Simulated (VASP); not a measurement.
The system is NbRu.

```
Nb Ru
1.0
     2.96568    0.00000    0.00000
     0.00000    2.96568    0.00000
     0.00000    0.00000    3.34133
Nb Ru
1 1
Direct
  0.00000 0.00000 0.00000
  0.50000 0.50000 0.50000
```

```yaml
Program: VASP 6.6.1
Task: relaxation of cell and atoms
Functional: PBEsol
Potentials_or_basis: VASP PAW PBE potentials, release 64 (Nb_sv, Ru_pv)
Cutoff: 600 eV
k_mesh: 11 × 11 × 9
Occupations: fermi-dirac, width 0.1 eV
Spin: no spin polarisation
```

At the start: pressure 14.2 GPa; volume 14.69 Å³/atom.

Problem. Where does the relaxation end?

Solution. Over 4 steps the energy falls by 33.7 meV/atom and the volume is 15.47 Å³/atom (+5.3 %); space group P4/mmm (No. 123, to 0.05 Å).

The path:
| step | energy change (eV) | largest force (eV/Å) | pressure (GPa) | volume (Å³) |
| --- | --- | --- | --- | --- |
| 1 | 0.0000 | 0.0000 | 14.20 | 29.39 |
| 2 | 0.3168 | 0.0000 | -25.18 | 35.28 |
| 3 | -0.0674 | 0.0000 | -0.60 | 31.01 |
| 4 | -0.0675 | 0.0000 | -0.04 | 30.94 |

Final structure:
```
Nb Ru
1.0
     3.01682    0.00000    0.00000
     0.00000    3.01682    0.00000
     0.00000    0.00000    3.39955
Nb Ru
1 1
Direct
  0.00000 0.00000 0.00000
  0.50000 0.50000 0.50000
```

Caveat: the PAW data sets were made with another functional, which shifts forces and pressure a little.

Timing: the PBEsol cell relaxation behind this (2 atoms in its input) took 3.7 min of wall time on one MPI rank of Intel Xeon Platinum 8488C (Sapphire Rapids). Launch command: `mpirun -np 1 vasp_std > vasp.out`. The host was shared with other jobs, which can slow a run.
